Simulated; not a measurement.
Method: DFT PBE, scalar-relativistic, plane waves, PAW. All cells share a 420 eV cutoff and Γ-centred k meshes spaced at most about 0.3 Å⁻¹ (about 0.25 or finer for metals, 2π included). No spin polarisation.

All energies are static (0 K, no zero-point motion).

Question: Order these relaxed structures of AlNi by energy, lowest first, with the energy over the lowest of them.
A.

```
Al Ni
1.0
     2.89302    0.00000    0.00000
     0.00000    2.89302    0.00000
     0.00000    0.00000    2.89302
Al Ni
1 1
Direct
  0.00000 0.00000 0.00000
  0.50000 0.50000 0.50000
```

B.

```
Al Ni
1.0
     2.73566    0.00000    0.00000
    -1.36783    2.36915    0.00000
     0.00000    0.00000    7.76580
Al Ni
2 2
Cartesian
  0.0000 0.0000 0.0000
  0.0000 0.0000 3.8829
  0.0000 1.5794 1.9414
  1.3678 0.7897 5.8243
```

C.

```
Al Ni
1.0
     1.36533    0.78827    3.90383
    -1.36533    0.78827    3.90383
     0.00000   -1.57655    3.90383
Al Ni
1 1
Direct
  0.00000 0.00000 0.00000
  0.50000 0.50000 0.50000
```

Answer: A (0 meV/atom), B (228 meV/atom), C (241 meV/atom). Forms: A caesium chloride type, Pm-3m; B P6_3/mmc; C CuPt (L1_1) type, R-3m. Counting all near atoms (those within 1.25 times the shortest distance at each site; a plus sign parts nearer from farther groups): A has Al 8+6, Ni 8+6; B has Al 12, Ni 12; C has Al 12, Ni 12. Origin: A, reached from a cell as deposited in COD, among other starts; B, invented; C, reached from a Materials Project cell (its symmetry changed), among other starts.

For metals, differences of a few meV/atom aren't resolved. A magnetic state wasn't ruled out in cells without spin, among them Pm-3m, P6_3/mmc, R-3m. Cells relaxed within their symmetry can be saddle points. Some structure types and database cells were kept out of the candidates from the start, so a known form may be missing.
